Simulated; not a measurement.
# BaAu₅: do energies and stresses tell the same story?

Method: DFT PBE, scalar-relativistic, plane waves, PAW.

Plane waves to 420 eV, a k mesh through Γ of 9×9×8 on the computed 6-atom cell and Gaussian smearing (0.10 eV); no spin polarisation.

Relaxed cell: P6/mmm, a = 5.854 Å, b = 5.854 Å, c = 4.608 Å, α = 90.00°, β = 90.00°, γ = 120.00°, 6 atoms in the primitive cell. Whether it is the stable form of this composition wasn't checked.

Energies at zero smearing and pressures from the stress tensor, at volumes with shape and atoms relaxed:
```json
{"V (Å³/atom)": "20.055", "E − E(first) (meV/atom)": "0.00", "P (GPa)": "14.95"}
{"V (Å³/atom)": "20.739", "E − E(first) (meV/atom)": "-52.75", "P (GPa)": "9.93"}
{"V (Å³/atom)": "21.422", "E − E(first) (meV/atom)": "-86.01", "P (GPa)": "5.82"}
{"V (Å³/atom)": "22.106", "E − E(first) (meV/atom)": "-103.28", "P (GPa)": "2.51"}
{"V (Å³/atom)": "22.790", "E − E(first) (meV/atom)": "-108.11", "P (GPa)": "-0.01"}
{"V (Å³/atom)": "23.473", "E − E(first) (meV/atom)": "-103.69", "P (GPa)": "-2.12"}
{"V (Å³/atom)": "24.157", "E − E(first) (meV/atom)": "-90.64", "P (GPa)": "-3.90"}
```

Problem. Check P = −dE/dV between neighbouring volumes, and get the bulk modulus from the pressures alone.

Solution. With 1 eV/Å³ = 160.2 GPa:
```json
{"middle V (Å³/atom)": "20.397", "−ΔE/ΔV (GPa)": "12.362", "mean P (GPa)": "12.438"}
{"middle V (Å³/atom)": "21.081", "−ΔE/ΔV (GPa)": "7.794", "mean P (GPa)": "7.875"}
{"middle V (Å³/atom)": "21.764", "−ΔE/ΔV (GPa)": "4.047", "mean P (GPa)": "4.170"}
{"middle V (Å³/atom)": "22.448", "−ΔE/ΔV (GPa)": "1.133", "mean P (GPa)": "1.255"}
{"middle V (Å³/atom)": "23.132", "−ΔE/ΔV (GPa)": "-1.036", "mean P (GPa)": "-1.061"}
{"middle V (Å³/atom)": "23.815", "−ΔE/ΔV (GPa)": "-3.057", "mean P (GPa)": "-3.009"}
```

The two differ by 0.12 GPa at most. The mean of two end pressures misses the average over a step by about ΔV² P″/12, up to 0.08 GPa here; with that taken off 0.07 GPa remains. The stress is the derivative of the free energy, not of the energy at zero smearing, and with free energies 0.03 GPa remains. Around V = 22.790 Å³/atom, the two neighbours give B = −V ΔP/ΔV = 22.790 × 4.63 / 1.367 = 77.2 GPa, against B0 = 77.4 GPa from the Birch–Murnaghan fit of the energies.

Spin–orbit coupling is left out, which can shift energies with elements as heavy as these.

Wall times with 6 atoms in the input, where recorded: PBE fixed-volume relaxation (6 runs), 73 s to 2.4 min each; PBE single point, 2.8 min; PBE cell relaxation, 3.8 min. They ran on one thread of Intel Xeon Platinum 8375C (Ice Lake). Launch command: `dft run input.yaml --threads 1 --pin off --max-ram 2560MiB --backend cpu --events-out ev --progress --plain --runs-dir out`. This isn't a like-for-like benchmark. The hosts were shared, and the program was a development build.
